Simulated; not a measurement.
**Ta₂Cd₂O₇: gradients before and after relaxing the atoms**

Start: a COD entry, taken as it stands.

```cif
data_Ta2Cd2O7
_symmetry_space_group_name_H-M 'Fd-3m:1'
_symmetry_Int_Tables_number 227
_cell_length_a 10.3800
_cell_length_b 10.3800
_cell_length_c 10.3800
_cell_angle_alpha 90.000
_cell_angle_beta 90.000
_cell_angle_gamma 90.000
loop_
_atom_site_label
_atom_site_type_symbol
_atom_site_symmetry_multiplicity
_atom_site_Wyckoff_symbol
_atom_site_fract_x
_atom_site_fract_y
_atom_site_fract_z
Ta Ta 16 d 0.1250 0.1250 0.6250
Cd Cd 16 c 0.6250 0.6250 0.1250
O9 O 8 a 0.5000 0.5000 0.0000
O11 O 48 f 0.2000 0.5000 0.0000
```

One atom of each set is listed; the run and its k-mesh use a cell of 22 atoms with edges of 7.34, 7.34, 7.34 Å.

Method: Kohn–Sham DFT, r2SCAN, plane waves and PAW, scalar-relativistic, 500 eV cutoff, Γ-centred 4×4×4 k-points, Fermi–Dirac smearing 0.01 eV.

The largest force at the start is 1.1 eV/Å. Relaxing the ions at fixed cell moves them by 0.071 Å at most (atom 11, O) and 0.053 Å rms.

```json
{"site": "Ta", "moved (Å)": "0.000", "first shell before": "6 O at 1.99 Å", "first shell after": "6 O at 1.97 Å", "V_zz before (10²¹ V/m²)": "19.18", "η before": "0.00"}
{"site": "Cd", "moved (Å)": "0.000", "first shell before": "8 O at 2.25–2.58 Å", "first shell after": "8 O at 2.25–2.63 Å", "V_zz before (10²¹ V/m²)": "-16.20", "η before": "0.00"}
{"site": "O11", "moved (Å)": "0.071", "first shell before": "2 Ta at 1.99 Å, angle 134°", "first shell after": "2 Ta at 1.97 Å, angle 138°", "V_zz before (10²¹ V/m²)": "-1.24", "η before": "0.57"}
```

(1) How do the gradients change?

Answers

(1) 

| site | V_zz after | η after | change of V_zz |
| --- | --- | --- | --- |
| Ta | 8.31 | 0.00 | -10.87 |
| Cd | -16.72 | 0.00 | -0.52 |
| O11 | -0.57 | 0.55 | +0.67 |

The largest change of V_zz is on Ta, from 19.18 to 8.31. In per cent, |V_zz| changes by -57 on Ta, +3 on Cd, -54 on O (all sites that start above 0.5). Sites without a gradient aren't listed.

Without spin–orbit coupling the gradients at and beside Ta can be off by some per cent, at some sites by more. With these PAW files V_zz is typically within 2 to 3 % of all-electron values, but misses above 10 % occur on Ta.

Run times: of two timed runs behind this (inputs of 22 atoms), the shorter took 33 s of wall time and the longer 88 s, on 4 threads of Arm Neoverse N1. Launch command: `dft run input.yaml --threads 4 --pin off --max-ram 8192MiB --backend cpu --events-out ev --progress --plain --runs-dir out`. The hosts were shared, and the program was a development build.
